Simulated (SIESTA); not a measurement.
InAs under changes of volume

One of the cells (28.529 Å³/atom); the others are scaled copies at fixed shape and fractional positions:

```
In As
1.0
     4.31140    0.00000    0.00000
    -2.15570    3.73378    0.00000
     0.00000    0.00000    7.08879
In As
2 2
Direct
  0.33333 0.66667 0.00059
  0.66667 0.33333 0.50059
  0.33333 0.66667 0.37491
  0.66667 0.33333 0.87491
```

Measurements of this composition are mostly on another form, of space group No. 216.

| Property | Result |
| --- | --- |
| Program | SIESTA 5.4.2 |
| Functional | LDA |
| Potentials or basis | PseudoDojo 0.4 standard (LDA files) |
| Basis | DZP (energy shift 0.003 Ry; two zetas on semicore shells) |
| Grid cutoff | 500 Ry |
| Energy shift | 0.003 Ry |
| k mesh | 7 × 7 × 4 |
| Occupations | fermi-dirac, width 0.05 eV |
| Spin | no spin polarisation |

```tsv
volume (Å³/atom)	energy over the lowest point (meV/atom)	pressure (GPa)	largest force (eV/Å)
26.817	2.48	1.4	0.037
27.387	0.00	0.0	0.030
27.958	?	?	?
28.529	8.27	-2.2	0.019
29.099	18.01	-3.2	0.013
29.670	30.91	-4.0	0.009
30.240	46.56	-4.8	0.005
```

Task: What does the run at 27.958 Å³/atom give?

Result: Energy over the lowest point 2.08 meV/atom; pressure -1.2 GPa; largest force 0.024 eV/Å.

Worked out: A Birch-Murnaghan fit of order 3 (a polynomial in V^(-2/3)) to the other rows has its minimum at 27.40 Å³/atom with B0 = V·E''(V) = 62 GPa and B' = 5.0 at fixed shape and positions, which overstates the stiffness. It gives 2.11 meV/atom at 27.958 Å³/atom, against the run's 2.08, and -dE/dV = -1.2 GPa, against -1.2.

Energies are extrapolated to zero smearing.

Caveats: the basis of atomic orbitals isn't converged, which shifts pressures, moduli and gaps.

Run times: 7 timed runs behind this (LDA single point; inputs of 4 atoms) needed 53 to 58 s of wall time each (median 56 s), on one thread of Arm Neoverse V2. Launch command of the longest: `siesta InAs.fdf > InAs.out 2>&1`. The hosts were shared with other jobs, which can slow a run.
